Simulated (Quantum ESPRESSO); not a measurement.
Write the native input for Quantum ESPRESSO 7.5 that does the following.

```
Task                : band structure
Functional          : PBEsol
Potentials or basis : GBRV 1.5 PBEsol
Cutoff              : 612 eV
Density cutoff      : 4898 eV
k mesh              : 9 × 9 × 5
Occupations         : fermi-dirac, width 0.05 eV
Spin                : no spin polarisation
Mixing beta         : 0.5
Most SCF iterations : 120
SCF threshold       : 6e-10 Ry
```

The system is TiSe2.

```xyz
3
Lattice="3.5360 0.0000 0.0000 -1.7680 3.0623 0.0000 0.0000 0.0000 6.0040" Properties=species:S:1:pos:R:3 pbc="T T T"
Se    1.7680    1.0208    4.4718
Se    0.0000    2.0415    1.5322
Ti    0.0000    0.0000    0.0000
```

The input as run:

pw.in

```
&CONTROL
  calculation = 'scf'
  prefix = 'pwscf'
  outdir = './tmp'
  pseudo_dir = './pseudo'
  tprnfor = .true.
  tstress = .true.
  disk_io = 'low'
/
&SYSTEM
  ibrav = 0
  celldm(1) = 8
  nat = 3
  ntyp = 2
  ecutwfc = 45
  ecutrho = 360
  nbnd = 19
  occupations = 'smearing'
  smearing = 'fd'
  degauss = 0.00367493
/
&ELECTRONS
  conv_thr = 6d-10
  electron_maxstep = 120
  mixing_beta = 0.5
/
ATOMIC_SPECIES
Se    78.9710 se_pbesol_v1.uspp.F.UPF
Ti    47.8670 ti_pbesol_v1.4.uspp.F.UPF
CELL_PARAMETERS alat
  0.8352589470846   0.0000000000000   0.0000000000000
 -0.4176294735423   0.7233554669178   0.0000000000000
  0.0000000000000   0.0000000000000   1.4182394565316
ATOMIC_POSITIONS crystal
Se     0.6666666667    0.3333333333    0.7448000000
Se     0.3333333333    0.6666666667    0.2552000000
Ti     0.0000000000    0.0000000000    0.0000000000
K_POINTS automatic
9 9 5 0 0 0
```

bands.in

```
&CONTROL
  calculation = 'bands'
  prefix = 'pwscf'
  outdir = './tmp'
  pseudo_dir = './pseudo'
  disk_io = 'low'
  verbosity = 'high'
/
&SYSTEM
  ibrav = 0
  celldm(1) = 8
  nat = 3
  ntyp = 2
  ecutwfc = 45
  ecutrho = 360
  nbnd = 19
  occupations = 'smearing'
  smearing = 'fd'
  degauss = 0.00367493
/
&ELECTRONS
  conv_thr = 1d-08
  electron_maxstep = 120
  mixing_beta = 0.5
  diago_full_acc = .true.
  startingwfc = 'random'
/
ATOMIC_SPECIES
Se    78.9710 se_pbesol_v1.uspp.F.UPF
Ti    47.8670 ti_pbesol_v1.4.uspp.F.UPF
CELL_PARAMETERS alat
  0.8352589470846   0.0000000000000   0.0000000000000
 -0.4176294735423   0.7233554669178   0.0000000000000
  0.0000000000000   0.0000000000000   1.4182394565316
ATOMIC_POSITIONS crystal
Se     0.6666666667    0.3333333333    0.7448000000
Se     0.3333333333    0.6666666667    0.2552000000
Ti     0.0000000000    0.0000000000    0.0000000000
K_POINTS crystal
60
 0.0000000000  0.0000000000  0.0000000000 1
 0.0625000000  0.0000000000  0.0000000000 1
 0.1250000000  0.0000000000  0.0000000000 1
 0.1875000000  0.0000000000  0.0000000000 1
 0.2500000000  0.0000000000  0.0000000000 1
 0.3125000000  0.0000000000  0.0000000000 1
 0.3750000000  0.0000000000  0.0000000000 1
 0.4375000000  0.0000000000  0.0000000000 1
 0.5000000000  0.0000000000  0.0000000000 1
 0.4583333333  0.0833333333  0.0000000000 1
 0.4166666667  0.1666666667  0.0000000000 1
 0.3750000000  0.2500000000  0.0000000000 1
 0.3333333333  0.3333333333  0.0000000000 1
 0.2962962963  0.2962962963  0.0000000000 1
 0.2592592593  0.2592592593  0.0000000000 1
 0.2222222222  0.2222222222  0.0000000000 1
 0.1851851852  0.1851851852  0.0000000000 1
 0.1481481481  0.1481481481  0.0000000000 1
 0.1111111111  0.1111111111  0.0000000000 1
 0.0740740741  0.0740740741  0.0000000000 1
 0.0370370370  0.0370370370  0.0000000000 1
 0.0000000000  0.0000000000  0.0000000000 1
 0.0000000000  0.0000000000  0.1250000000 1
 0.0000000000  0.0000000000  0.2500000000 1
 0.0000000000  0.0000000000  0.3750000000 1
 0.0000000000  0.0000000000  0.5000000000 1
 0.0625000000  0.0000000000  0.5000000000 1
 0.1250000000  0.0000000000  0.5000000000 1
 0.1875000000  0.0000000000  0.5000000000 1
 0.2500000000  0.0000000000  0.5000000000 1
 0.3125000000  0.0000000000  0.5000000000 1
 0.3750000000  0.0000000000  0.5000000000 1
 0.4375000000  0.0000000000  0.5000000000 1
 0.5000000000  0.0000000000  0.5000000000 1
 0.4666666667  0.0666666667  0.5000000000 1
 0.4333333333  0.1333333333  0.5000000000 1
 0.4000000000  0.2000000000  0.5000000000 1
 0.3666666667  0.2666666667  0.5000000000 1
 0.3333333333  0.3333333333  0.5000000000 1
 0.3030303030  0.3030303030  0.5000000000 1
 0.2727272727  0.2727272727  0.5000000000 1
 0.2424242424  0.2424242424  0.5000000000 1
 0.2121212121  0.2121212121  0.5000000000 1
 0.1818181818  0.1818181818  0.5000000000 1
 0.1515151515  0.1515151515  0.5000000000 1
 0.1212121212  0.1212121212  0.5000000000 1
 0.0909090909  0.0909090909  0.5000000000 1
 0.0606060606  0.0606060606  0.5000000000 1
 0.0303030303  0.0303030303  0.5000000000 1
 0.0000000000  0.0000000000  0.5000000000 1
 0.5000000000  0.0000000000  0.5000000000 1
 0.5000000000  0.0000000000  0.3750000000 1
 0.5000000000  0.0000000000  0.2500000000 1
 0.5000000000  0.0000000000  0.1250000000 1
 0.5000000000  0.0000000000  0.0000000000 1
 0.3333333333  0.3333333333  0.0000000000 1
 0.3333333333  0.3333333333  0.1250000000 1
 0.3333333333  0.3333333333  0.2500000000 1
 0.3333333333  0.3333333333  0.3750000000 1
 0.3333333333  0.3333333333  0.5000000000 1
```

Potentials or basis: GBRV 1.5 PBEsol.

The run is started by

```bash
$ OMP_NUM_THREADS=1 mpirun -n 2 pw.x -nk 2 -in pw.in > pw.out
$ OMP_NUM_THREADS=1 mpirun -n 2 pw.x -nk 2 -in bands.in > bands.out
```

It gave:

The pressure is -2.3 GPa. The largest force is 0.091 eV/Å and the band gap on the k mesh is none (metal or under the smearing width).

Caveat: this functional lacks dispersion, which binds the layers, so the pressure and a relaxed spacing across them are unreliable.

It took 71 s on 2 MPI ranks on Arm Neoverse V1, on a shared host, peak memory 0.32 GiB a rank.
